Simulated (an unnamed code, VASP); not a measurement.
# One calculation of MgSb, two programs

The input INCAR:

```
SYSTEM = MgSb
ALGO = Fast
EDIFF = 1E-6
ENCUT = 520
GGA = PE
ISIF = 2
ISMEAR = 0
LASPH = .TRUE.
LCHARG = .FALSE.
LREAL = .FALSE.
LWAVE = .FALSE.
NBANDS = 10
NELM = 60
PREC = Accurate
SIGMA = 0.1
```

File KPOINTS:

```
k-points
0
G
  6 6 4
  0 0 0
```

The input POSCAR:

```
MgSb
1.0
    3.6963710873      0.0000000000      0.0000000000
   -1.8481855437      3.2011512635      0.0000000000
    0.0000000000      0.0000000000      4.3380520000
Mg Sb
1 1
Direct
    0.0000000000      0.0000000000      0.0000000000
    0.6666666700      0.3333333300      0.5000000000
```

Input for the unnamed code:

```yaml
crystal:
  lattice:
    - [3.6963710873, 0.0, 0.0]
    - [-1.8481855437, 3.2011512635, 0.0]
    - [0.0, 0.0, 4.338052]
  atoms:
    - { symbol: Mg, position: [0.0, 0.0, 0.0] }
    - { symbol: Sb, position: [0.66666667, 0.33333333, 0.5] }
basis:
  ecutwfc: 420
kpoints:
  mp_grid: { grid: [6, 6, 4] }
hamiltonian:
  xc: pbe
scf:
  occupations: { method: gaussian, width: 0.1 }
output:
  forces: true
  stress: true
  eigenvalues: true
```

The cell comes from a database or a generator and needn't be the stable form of this composition.

Alike in both runs: task single point; functional PBE; k mesh 6 × 6 × 4; occupations gaussian, width 0.1 eV; no spin polarisation.

```csv
,VASP,unnamed code
version,VASP 6.6.1,unnamed code
potentials or method,"VASP PAW PBE potentials, release 64 (Mg, Sb)","scalar-relativistic, plane waves, PAW"
plane-wave cutoff (eV),520,420
valence electrons in the cell,7,25
```

The unnamed code gave:

```
gap on the k mesh at the Fermi level (eV)       : none
pressure (GPa)                                  : 0.0
largest component of the traceless stress (GPa) : 0.01
```

Task: Which values does VASP return?

Result: gap on the k mesh at the Fermi level (eV): none; pressure (GPa): -0.1; largest component of the traceless stress (GPa): 0.08.

A gap of «none» marks a metal or a gap that the smearing closes. The functional is the same, so the differences come from potentials, cutoffs and numerics. The two sets of potentials don't hold the same shells in valence.

Caveats: the k mesh is coarse (spacing up to 0.36 Å⁻¹), so the values aren't converged. Spin-orbit coupling is left out, which matters for the levels of Sb.
